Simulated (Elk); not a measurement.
# Nd under changes of volume

One of the cells (36.059 Å³/atom); the others are scaled copies at fixed shape and fractional positions:

```
Nd
1.0
     0.00000    2.62217    2.62217
     2.62217    0.00000    2.62217
     2.62217    2.62217    0.00000
Nd
1
Direct
  0.00000 0.00000 0.00000
```

This isn't the form of Nd at room conditions, which is double hcp.

| Quantity | Value |
| --- | --- |
| Program | Elk 11.2.3 (patched build) |
| Functional | PBE |
| Potentials or basis | APW+lo with extra local orbitals |
| rgkmax | 8 |
| k mesh | 9 × 9 × 9 |
| Occupations | fermi-dirac, width 0.05 eV |
| Spin | collinear spin, ferromagnetic start |
| Seed fields in the spheres | [3.0] a.u. |

| volume (Å³/atom) | energy over the lowest point (meV/atom) | moment (μB per cell) |
| --- | --- | --- |
| 33.231 | 0.85 | 4.13 |
| 33.938 | 0.00 | 4.18 |
| 34.645 | 0.38 | 4.21 |
| 36.059 | ? | ? |
| 36.766 | 11.51 | 4.28 |
| 37.473 | 17.91 | 4.30 |

Problem. What does the run at 36.059 Å³/atom give?

Solution. Energy over the lowest point 4.37 meV/atom; moment 4.26 μB per cell.

Worked out: A Birch-Murnaghan fit of order 3 (a polynomial in V^(-2/3)) to the other rows has its minimum at 34.02 Å³/atom with B0 = V·E''(V) = 17.7 GPa (rough, since the energies scatter). It gives 6.35 meV/atom at 36.059 Å³/atom, against the run's 4.37. A parabola through the other rows of the moment, of slope 0.0306 μB per Å³/atom there, gives 4.27 μB, against the run's 4.26.

Energies are extrapolated to zero smearing.

Caveats: no other magnetic states were tried; the magnetic or orbital state may not be the lowest.

Run times: 6 timed runs behind this (PBE equation of state) took 64 to 74 s of wall time each (median 67 s), on 4 threads of Arm Neoverse N1. Launch command: `OMP_NUM_THREADS=4 elk`. The hosts were shared with other jobs, which can slow a run.
